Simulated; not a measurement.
ZrO2 with Si replacing Zr — gradients around a point defect

Defect: Si replacing Zr, neutral cell, 48 atoms; a supercell of ZrO2 (baddeleyite type, P2_1/c) built from a refined structure from the COD, with the ions relaxed around the defect (PBE).

```xyz
48
Lattice="-5.9885 5.2087 5.2420 4.2956 -5.2087 5.2420 5.9885 5.2087 -5.2420" Properties=species:S:1:pos:R:3 pbc="T T T"
Si    1.0355    0.2537    0.9742
Zr    0.3304    0.2092    6.3903
Zr    1.2468    5.4392    1.0992
Zr    6.3988    0.2098    1.1114
Zr    3.4155    2.7581    1.5427
Zr   -1.6318    8.0699    1.5296
Zr   -2.5850    2.9072    6.7111
Zr   -1.5841    2.7936    1.4621
Zr    3.0638    4.9913    4.1015
Zr    3.8909    4.9735   -1.0849
Zr    3.0266   -0.1415    4.0990
Zr   -2.1027    4.9241    4.1237
Zr    0.8406    2.3470    3.7697
Zr    5.8753   -2.8360    3.7525
Zr    6.7563    2.3652   -1.4914
Zr    5.9677    2.3615    3.6792
O     0.2299    1.5187    1.8307
O    -0.8876    1.6585    7.1380
O     0.0231    6.8984    1.8356
O     5.1619    1.6501    1.8133
O     4.6823    4.2324    0.7530
O    -0.3213    9.5589    0.7822
O    -1.2348    4.2120    5.9548
O    -0.4187    4.2597    0.7368
O     4.3431    3.6022    3.3483
O     5.1126    3.5305   -1.8635
O     4.1508   -1.6864    3.3623
O    -0.8312    3.4965    3.3258
O    -0.3997    0.9060    4.4915
O     4.7463   -4.3271    4.5966
O     5.5709    0.9221   -0.7690
O     4.7960    0.8858    4.4522
O     1.9149    4.0094    2.4984
O     7.0337   -1.2785    2.5057
O     1.8720   -0.8185    2.2126
O     1.1407   -1.2974    7.6606
O     2.5538    1.1300    0.3898
O     1.9155    1.3063    5.4978
O     2.8230    6.5062    0.1313
O     7.9544    1.3075    0.1197
O     2.5786    1.5606    3.0548
O    -2.8109    6.4956    2.8820
O     2.3630    6.5809    2.7513
O     3.2620    6.4645   -2.5187
O     1.5846    3.8663    5.1336
O     2.3364    3.7944   -0.1227
O     1.5184   -1.3570    5.0397
O    -3.6144    3.7940    5.0136
```

Atom numbers follow the list; atoms alike are taken as one site, whose name carries the number of the first.

The defect sits at fractional position (0.1173, 0.2089, 0.1403).

Computed with an electronic-structure code: DFT, PBE, plane waves and PAW (field gradients read without the response of the frozen cores, which leaves them typically 4 to 6 % off), scalar-relativistic, 420 eV cutoff, Γ-centred 3×4×3 k-points, Fermi–Dirac smearing 0.01 eV.

C_Q = eQV_zz/h, which is 24.18 MHz for Q = 1 b and V_zz = 10²¹ V/m²; η = (V_xx − V_yy)/V_zz.

Moments used: Q(17O) = -25.58 mb; Q(91Zr) = -176.0 mb. A dash for C_Q marks nuclei without such a moment.

Q: What gradients do the nuclei at and around the defect feel?

A: The run is not spin-polarised.

```csv
site,atoms alike,distance (Å),V_zz (10²¹ V/m²),η,C_Q (MHz)
Si,1,0.00,1.86,0.56,–
O17,1,1.73,7.59,0.45,-4.69
O22,1,1.76,6.46,0.25,-4.00
O30,1,1.83,3.79,0.39,-2.34
O35,1,1.84,7.68,0.04,-4.75
O37,1,1.85,6.06,0.35,-3.75
O48,1,2.45,1.82,0.23,-1.13
O41,1,2.90,-3.87,0.26,2.39
Zr9,1,3.14,6.84,0.72,-29.1
Zr14,1,3.29,-6.26,0.70,26.6
Zr13,1,3.50,-8.87,0.82,37.8
Zr5,1,3.50,7.74,0.78,-32.9
Zr3,1,5.19,6.57,0.43,-27.9
O21,1,5.40,1.35,0.43,-0.835
```

The nearest sites are listed, then the nearest (where missing) and the farthest of each element: 14 of 48 sites, with |V_zz| up to 12.58 on the others.

In the pure host the sites of O and Zr aren't cubic and carry a gradient already, which isn't given here, so their values aren't the defect's effect alone.

The impurity has 5 O at 1.73–1.85 Å.

The defect repeats with the cell of 48 atoms, so it feels its images. Zr3 and O21 lie about as near to a second image as to the first, so V_zz and η there (zeros too) aren't those beside a lone defect. Without spin–orbit coupling (the program notes it for Zr) the gradients can shift by some per cent, and by up to a factor of two, as the program warns.

The relaxation (10 steps) took 10 min of wall time (42 min of CPU time) and 4.3 GiB at its peak, on 4 threads of Arm Neoverse V2 (aarch64; 8 cores open to the job, memory cap 8.0 GiB, no GPU), a shared host with a load of 0.1 a core.
